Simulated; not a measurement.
AlGaAs2 (R3m), zone-centre modes

Computed with DFT PBEsol, scalar-relativistic, plane waves, PAW. The runs took a 420 eV cutoff, a Γ-centred 12×12×12 mesh and Gaussian smearing (0.05 eV). No spin polarisation.

The undisturbed cell (relaxed at this level; it needn't be the usual structure):

```
Al Ga As
1.0
     2.00427    1.15717    6.54431
    -2.00427    1.15717    6.54431
     0.00000   -2.31433    6.54431
Al Ga As
1 1 2
Direct
  0.99977 0.99977 0.99977
  0.50013 0.50013 0.50013
  0.12500 0.12500 0.12500
  0.62509 0.62509 0.62509
```

Harmonic modes by finite displacements of 0.02 Å, without the LO–TO term.

(1) At this geometry, is the structure stable against these modes?

(2) List the wavenumbers in cm⁻¹.

Results:

(1) Yes: no mode is imaginary beyond 10 cm⁻¹, and only the three translations lie near zero.

(2) 0, 0, 0, 64, 64, 207, 242, 254, 254, 354, 354, 358.

Time and hardware: a run of the PBEsol phonon calculation behind this needed 6 min (wall time) on 2 threads of Arm Neoverse V2, with a peak memory of 1.3 GiB. The host was shared, so the time is rough. The program was a development build.
